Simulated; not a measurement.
**A point defect in MgO**

Level of theory: DFT PBE, scalar-relativistic, plane waves, PAW. Settings: 420 eV cutoff, 2×2×2 k-mesh, shifted by half a step, Gaussian smearing of 0.01 eV, collinear spin.

Host crystal, relaxed:

```
Mg O
1.0
     0.00000    2.12679    2.12679
     2.12679    0.00000    2.12679
     2.12679    2.12679    0.00000
Mg O
1 1
Cartesian
  0.0000 0.0000 0.0000
  2.1268 2.1268 2.1268
```

Supercell of 32 atoms, rows in host cell vectors: 1 1 1; -3 1 1; 1 -3 1. Atoms relax at the host's cell from a start displaced at random by 0.05 Å near the defect, so other minima may exist. The cell is small, so energies carry finite-size errors of tenths of an eV. The host's Kohn–Sham gap is 4.46 eV. Atoms are taken from and returned to the elements' standard states. Charged cells are corrected for image charges with the computed static dielectric tensor (mean 11.2) and aligned with the host's potential at far atoms (alignment terms reach 0.42 eV; the program doubts the alignment in some charges, where it is up to 0.42 eV). No band-filling term is added, and the Fermi level counts from the host's valence band top.

The defect is a foreign atom on a Mg site at (0.000, 0.000, 0.000) of the host cell.

| charge | E_f at the valence band top (eV) | over the neutral state (eV) | moment (μB) | largest move (Å) | atoms near the site |
| --- | --- | --- | --- | --- | --- |
| +1 | -0.13 | -3.69 | 3.00 | 0.07 | 6 O at 2.05 Å |
| 0 | 3.56 | 0.00 | 4.00 | 0.14 | 4 O at 2.11 Å, 2 O at 2.27 Å |
| -1 | 8.59 | 5.03 | 5.00 | 0.12 | 6 O at 2.25 Å |

Among the charges computed the stable one is +1 at the valence band top, changing to 0 at 3.69 eV. In charge -1 the extra carrier would gain by moving to a band edge of the host, so it isn't bound in the gap.

Problem. Which element is it? Judge by the nearest distance in charge 0 and covalent radii.
A. Nb
B. B
C. Zr
D. Ga
E. Cr

Solution. E. The nearest neighbour is O at 2.11 Å, and the summed covalent radii with O are 1.50 Å for B, 2.05 Å for Cr, 1.88 Å for Ga, 2.30 Å for Nb, 2.41 Å for Zr, so Cr fits best. Bonds can miss such sums by a tenth of an ångström or more.

Time and hardware: 7 of the runs behind this (inputs of 2 to 32 atoms) took 2.4 s to 4.2 min of wall time each (median 39 s), on 1 to 4 threads of Arm Neoverse V1 (where recorded). Among them: PBE single point, 2.4 s on 4 threads; PBE relaxation (3 runs), 1.9 to 4.2 min each on 4 threads. Launch command of the longest: `dft run input.yaml --threads 4 --pin off --max-ram 10240MiB --backend cpu --events-out ev --progress --plain --runs-dir out`. This isn't a like-for-like benchmark. Some machines were shared with other jobs. The program was a development build.
